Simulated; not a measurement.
## Two inputs for Na₅LuW₄O₁₆

Cell: an entry of the Crystallography Open Database (COD), taken as it stands.

```cif
data_Na5LuW4O16
_symmetry_space_group_name_H-M 'I4_1/a:1'
_symmetry_Int_Tables_number 88
_cell_length_a 11.3870
_cell_length_b 11.3870
_cell_length_c 11.2820
_cell_angle_alpha 90.000
_cell_angle_beta 90.000
_cell_angle_gamma 90.000
loop_
_atom_site_label
_atom_site_type_symbol
_atom_site_symmetry_multiplicity
_atom_site_Wyckoff_symbol
_atom_site_fract_x
_atom_site_fract_y
_atom_site_fract_z
Na1 Na 16 f 0.1190 0.2936 0.9710
Na9 Na 4 a 0.0000 0.5000 0.2500
Lu Lu 4 b 0.5000 0.0000 0.2500
W W 16 f 0.1831 0.5917 0.0083
O21 O 16 f 0.3227 0.5809 0.9330
O29 O 16 f 0.1811 0.7151 0.1008
O37 O 16 f 0.5605 0.1126 0.4108
O45 O 16 f 0.1476 0.4696 0.0983
```

One atom of each set is listed; the run and its k-mesh use a cell of 52 atoms with edges of 9.83, 9.83, 9.83 Å.

Reference run. Computed with an electronic-structure code: DFT, PBE, plane waves and PAW, scalar-relativistic, 420 eV cutoff, Γ-centred 3×3×3 k-points, Fermi–Dirac smearing 0.02 eV.

Task: The input is changed as follows: `kpoints.mp_grid.shift`: not typed → [0.5, 0.5, 0.5]; `kpoints.mp_grid.grid`: [3, 3, 3] → [4, 4, 4]; `scf.n_extra_bands`: not typed → 4. What happens to V_zz (10²¹ V/m²) and η?

Result: 

```tsv
site	V_zz reference	η reference	V_zz changed	η changed
Na1	0.89	0.81	0.89	0.81
Na9	-1.05	0.00	-1.05	0.00
Lu	-6.79	0.00	-6.79	0.00
W	-18.95	0.32	-18.95	0.32
O21	2.32	0.49	2.32	0.49
O29	-0.86	0.74	-0.86	0.74
O37	2.62	0.17	2.62	0.17
O45	1.13	0.87	1.13	0.87
```

All printed values agree. SCF iterations: 9 and 9.

On the reference run: The calculated pressure of 5 GPa (PBE) comes partly from the unrelaxed atoms: it is 2.2 GPa once they are relaxed in the same cell. The largest force is 1.0 eV/Å, so the atoms aren't at the calculated equilibrium and relaxing them would move these values. Without spin–orbit coupling the gradients at and beside Lu and W can be off by some per cent, at some sites by more.

Cost: 3 timed runs behind this (inputs of 52 atoms) needed 71 s to 3.6 min of wall time each, on 4 threads of Arm Neoverse V1. Launch command: `dft run input.yaml --threads 4 --pin off --max-ram 8192MiB --backend cpu --events-out ev --progress --plain --runs-dir out`. The hosts were shared, so the times are rough. The program was a development build.
